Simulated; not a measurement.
MgRh: enthalpy under pressure, worked through

All numbers below come from DFT PBEsol, scalar-relativistic, plane waves, PAW. Run with 420 eV cutoff, 14×14×14 k-mesh, Gaussian smearing of 0.10 eV, no spin polarisation.

Starting point, cell and atoms relaxed:

```
Mg Rh
1.0
     3.08265    0.00000    0.00000
     0.00000    3.08265    0.00000
     0.00000    0.00000    3.08265
Mg Rh
1 1
Direct
  0.00000 0.00000 0.00000
  0.50000 0.50000 0.50000
```

Cell and atoms were relaxed at each target pressure within the start's symmetry (Pm-3m), at zero temperature; other phases can be more stable under pressure. H = E + PV with P the target; E is the free energy at the smearing used, whose derivative the pressure is, per atom and counted from zero pressure.

```tsv
P (GPa)	V (Å³/atom)	E − E0 (meV)	H − H0 (meV)
0	14.647	0.0	0.0
3	14.322	3.0	271.1
8	13.859	18.6	710.6
15	13.321	56.7	1303.8
30	12.440	177.9	2507.3
60	11.272	497.4	4718.7
```

Question: Thermodynamics gives dH/dP = V along a relaxed path. Integrate V over P by the trapezoid rule and compare with the computed enthalpies.

Answer: With 1 eV/Å³ = 160.22 GPa, each step adds the mean volume times ΔP / 160.22:
| P (GPa) | ∫V dP (meV) | H − H0 (meV) | difference (meV) |
| --- | --- | --- | --- |
| 3 | 271.2 | 271.1 | 0.1 |
| 8 | 710.9 | 710.6 | 0.3 |
| 15 | 1304.7 | 1303.8 | 0.9 |
| 30 | 2510.6 | 2507.3 | 3.4 |
| 60 | 4730.6 | 4718.7 | 11.9 |

V(P) curves upward, so the trapezoid rule runs high; integrating a smooth curve through the same points (P as a polynomial of degree 4 in ln V) puts that excess at about 11.8 meV at 60 GPa, against the 11.9 meV found.

Question: At 60 GPa, how much of the enthalpy change is stored energy and how much is the PV term?

Answer: E rises by 497 meV/atom and PV is 60 × 11.272 / 160.22 = 4221 meV/atom, so PV makes 89 % of ΔH. So between rival structures at high pressure a small difference in volume can outweigh the difference in energy: 1 % of this volume is worth 42.2 meV/atom at this pressure.

Question: What bulk modulus do the lowest pressures give?

Answer: From the pressures that the runs reached, -2.95 GPa (15.009 Å³) and 3.00 GPa (14.322 Å³), B = −ΔP/Δln V = 5.95 / 0.0468 = 127 GPa, a mean over that range.

Timing: 7 of the runs behind this (inputs of 2 atoms) needed 7.5 to 16 s of wall time each (median 9.4 s), on one thread of Arm Neoverse V1 or Arm Neoverse V2. Among them: PBEsol cell relaxation, 16 s. Launch command of the longest: `dft run input.yaml --threads 1 --pin off --max-ram 3072MiB --backend cpu --events-out ev --progress --plain --runs-dir out`. The hosts were shared, so the times are rough. The program was a development build.
